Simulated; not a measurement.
Input and command of a calculation (plane waves; scalar-relativistic PAW potentials unless the input names others):

```yaml
crystal:
  lattice:
    - [0.0, 1.75218, 1.6112]
    - [1.6112, 0.0, 1.6112]
    - [1.6112, 1.75218, 0.0]
  atoms:
    - { symbol: Li, position: [0.0, 0.0, 0.0] }
    - { symbol: F, position: [0.5, 0.5, 0.5] }
basis:
  ecutwfc: 420
kpoints:
  mp_grid: { grid: [10, 10, 10] }
hamiltonian:
  xc: pbe
scf:
  occupations: { method: gaussian, width: 0.05 }
  max_iter: 50
output:
  forces: true
  eigenvalues: true
  stress: true
```

```bash
dft run input.yaml --threads 1 --pin off --max-ram 1228MiB --backend cpu --events-out ev --progress --plain --runs-dir out
```

Abridged log:
```
Pseudopotentials: kind: paw
Pseudopotential: Li, paw, valence charge 3, recommended cutoff 420 eV (normal)
Pseudopotential: F, paw, valence charge 7, recommended cutoff 420 eV (normal)
Functional definition: PBE
Crystal: 2 atoms, lattice volume = 9.097 Å³
Basis set: ecut = 420 eV, 169 PW (Γ), exchange–correlation on 32×32×32 points (8 copies of the dense FFT grid, shifted against one another)
Bands: 9, of which v1, the nominal top of the filled ones, is band 5 counted from 1 (4 counted from 0)
Symmetry: 16 space group operations
Space group: I4/mmm (ITA 139), of the structure as read, at distance tolerance 2.1e-5 Å
k-points: 102 of 1000
Initial density: superposition of atomic densities (neutral atoms: chi_scale 0, normalization atom), corrected by the library's trained network
Initial wavefunctions: pseudopotential atomic-orbital guess
Functional: x = pbe(κ = 0.804, μ = 0.21951497), c = pbe(β = 0.06672455)
SCF iter   1: F=—  HF=-1013.948287 eV  |F-HF|=—  |Δ(HF+E_count)|=         —  Δρ=1.00e-2  dr2=4.33e-3  ethr=1.77e-3  ⟨swp⟩=5.3  Hψ=5628  notcnv=0
SCF iter   2: F=—  HF=-1013.947797 eV  |F-HF|=—  |Δ(HF+E_count)|=   4.89e-4  Δρ=2.76e-3  dr2=3.79e-4  ethr=4.33e-5  ⟨swp⟩=2.6  Hψ=2411  notcnv=0
SCF iter   3: F=—  HF=-1013.948076 eV  |F-HF|=—  |Δ(HF+E_count)|=   2.78e-4  Δρ=1.21e-3  dr2=6.78e-5  ethr=3.79e-6  ⟨swp⟩=2.0  Hψ=1220  notcnv=0
SCF iter   4: F=—  HF=-1013.948175 eV  |F-HF|=—  |Δ(HF+E_count)|=   9.92e-5  Δρ=6.59e-5  dr2=1.63e-7  ethr=6.78e-7  ⟨swp⟩=2.5  Hψ=1288  notcnv=0
SCF iter   5: F=-1013.948175 eV  HF=-1013.948175 eV  |F-HF|=7.35e-9  |Δ(HF+E_count)|=   3.40e-7  Δρ=1.21e-5  dr2=3.70e-9  ethr=1.63e-9  ⟨swp⟩=2.2  Hψ=1373  notcnv=0
SCF iter   6: F=-1013.948175 eV  HF=-1013.948175 eV  |F-HF|=3.18e-12  |Δ(HF+E_count)|=   8.37e-9  Δρ=7.28e-7  dr2=1.88e-11  ethr=3.70e-11  ⟨swp⟩=1.8  Hψ=2904  notcnv=0
SCF 1 converged in 6 iterations: F = -1013.948175 eV  dr2 = 1.88e-11
SCF converged after 6 iterations
Free energy (F): -1013.948175 eV
Harris-Foulkes:  -1013.948175 eV  (|F-HF|=3.18e-12)
Internal energy: -1013.948175 eV  (E = F + TS)
E sigma→0 (E₀):  -1013.948175 eV
Fermi energy:    15.063881 eV
--- Forces (eV/Å), atoms counted from 1 ---
  atom   1  Li     0.00000000     0.00000000     0.00000000
  atom   2  F      0.00000000     0.00000000     0.00000000
--- Stress (GPa, compression-positive) ---
      177.149602       0.000000       0.000000
        0.000000     106.891571       0.000000
        0.000000       0.000000     177.149602
  P = ⅓ Tr σ = 153.7303 GPa (1537.303 kbar)
```

**Question.** The run was meant for a cell not far from equilibrium. Find the fault.

**Answer.** The fault is a lattice far too small (lattice vectors times 0.800). Setting it back cures it. The run converged all the same, with an energy at zero smearing 1.1 eV/atom above the reference's, pressure 153.73 GPa, largest force 0.000 eV/Å, gap on the mesh 14.25 eV, so convergence alone doesn't show that an input is right. A reference run of the cell with lattice vectors 0.0000 2.1902 2.0140; 2.0140 0.0000 2.0140; 2.0140 2.1902 0.0000 Å and the atoms in their places converged with pressure -2.54 GPa, largest force 0.000 eV/Å, gap on the mesh 8.28 eV.

Time and hardware: 3 timed runs behind this (inputs of 2 atoms) needed 0.7 to 1.3 s of wall time each, on one thread of Arm Neoverse V1 (where recorded). Some hosts were shared, and the program was a development build.
